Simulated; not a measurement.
Gd on a Zn site in ZnS, calculated

Computed with a plane-wave PAW code (scalar-relativistic, PAW set soft_2): PBEsol, collinear spin, 420 eV cutoff, k-mesh 2×2×2 shifted by half a step.

The relaxed host crystal (Kohn–Sham gap 2.09 eV over the whole zone):

```
Zn S
1.0
     0.00000    2.67807    2.67807
     2.67807    0.00000    2.67807
     2.67807    2.67807    0.00000
Zn S
1 1
Cartesian
  0.0000 0.0000 0.0000
  1.3390 1.3390 1.3390
```

Supercell of 32 atoms, rows of the matrix [[1,1,-3],[1,1,1],[1,-3,1]] times the cell vectors; Gd on a Zn site at (0.000, 0.000, 0.000) in fractions of the cell above. Atoms are relaxed at the host's cell; charged cells sit in a uniform background.

The defect was relaxed in the charges +1, 0. Distances from the Gd atom (Å), by shell of the perfect crystal:

| shell | perfect crystal | state A | state B |
| --- | --- | --- | --- |
| 4 S | 2.32 | 2.61 | 2.58 |

| state | moment of the cell (μB) | moment on Gd (μB) | 4f electrons on Gd | gap of the cell on the mesh (eV) | carriers |
| --- | --- | --- | --- | --- | --- |
| A | 6.00 | 6.47 | 7.5 | 0.25 | in a band of the host or near its edge |
| B | 7.00 | 6.88 | 7.1 | 1.82 | none in the bands |

On this mesh the host's own supercell has a gap of 3.74 eV.

Question: Which state has which charge?

Answer: A has charge 0; B has charge +1.

The moment on Gd matches Gd3+ (4f7) at charge +1. At charge 0 the 4f count on Gd is 0.3 higher than at +1: part of the added electron fills a 4f level at the band edge, which lies too low without a U, and no level is taken from that state.

No formation energy is given, since the neutral cell holds a carrier in a band.

Caveats: open f or d shells may hold a state above the lowest; at charge +1: Gd without a U keeps its half-filled shell, but its 4f levels lie too near the Fermi level; at charge 0: part of an electron has entered Gd's empty 4f levels, which lie too low without a U; semilocal functionals make gaps too small, which shifts levels too; small supercell, so energies and levels can be off by tenths of an eV; the atoms kept the symmetry of the start, so a distorted state could lie lower.

Timing: 6 of the runs behind this needed 0.74 to 87 s of wall time each (median 5 s), on 8 threads of Arm Neoverse V1. Among them: PBEsol cell relaxation (2 atoms), 1.6 s; PBEsol single point (32 atoms), 4.9 s; PBEsol phonon run, 5 s; PBEsol relaxation (2 runs, 32 atoms), 57 to 87 s each. Launch command: `dft run input.yaml --threads 8 --pin off --max-ram 16384MiB --backend cpu --events-out ev --progress --plain --runs-dir out`. The times give a sense of scale, and aren't a controlled comparison. The machines were shared, and the program was a development build.
